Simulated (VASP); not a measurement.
**Ti2O: single point with RPBE**

The system is Ti2O.

```
Ti O
1.0
     2.91940    0.00000    0.00000
    -1.45970    2.52827    0.00000
     0.00000    0.00000    4.71300
Ti O
2 1
Direct
  0.33333 0.66667 0.72126
  0.66667 0.33333 0.27874
  0.00000 0.00000 0.00000
```

```yaml
Program: VASP 6.6.1
Task: single point
Functional: RPBE
Potentials_or_basis: VASP PAW PBE potentials, release 64 (Ti, O)
Cutoff: 500 eV
k_mesh: 10 × 10 × 6
Occupations: gaussian, width 0.05 eV
Spin: no spin polarisation
```

```
Pressure               : 15.1 GPa
Largest force          : 0.689 eV/Å
Band gap on the k mesh : none (metal or under the smearing width)
```

Forces on the atoms (eV/Å):
```
Ti   0.000  0.000  0.689
Ti   0.000  0.000 -0.689
O    0.000  0.000  0.000
```

Stress tensor (GPa, compression positive):
```
13.24  0.00  0.00
 0.00 13.24  0.00
 0.00  0.00 18.94
```

Levels at points of the mesh, in eV from the Fermi level:
| k point | band 5 | band 6 | band 7 | band 8 | band 9 | band 10 |
| --- | --- | --- | --- | --- | --- | --- |
| (0.00, 0.00, 0.00) | -3.65 | -0.38 | 0.40 | 0.44 | 0.44 | 0.93 |
| (0.50, 0.00, 0.00) | -2.77 | -1.38 | -0.46 | 1.23 | 1.67 | 2.93 |
| (0.00, 0.00, 0.50) | -1.98 | -1.52 | 0.10 | 0.10 | 1.40 | 1.96 |
| (0.50, 0.00, 0.50) | -1.57 | -1.39 | -0.62 | -0.38 | 0.80 | 2.90 |

Wall time 22 s on 1 thread of Intel(R) Xeon(R) Platinum 8559C (Emerald Rapids) (shared host), peak memory 0.17 GiB.

Caveat: so large a pressure means that the cell lies far from this level's equilibrium, or that cutoff or potentials fall short; the potentials were made for another functional, which shifts forces and pressure; semilocal functionals often make such compounds metallic where correlation or magnetic order opens a gap, which also shifts bond lengths.
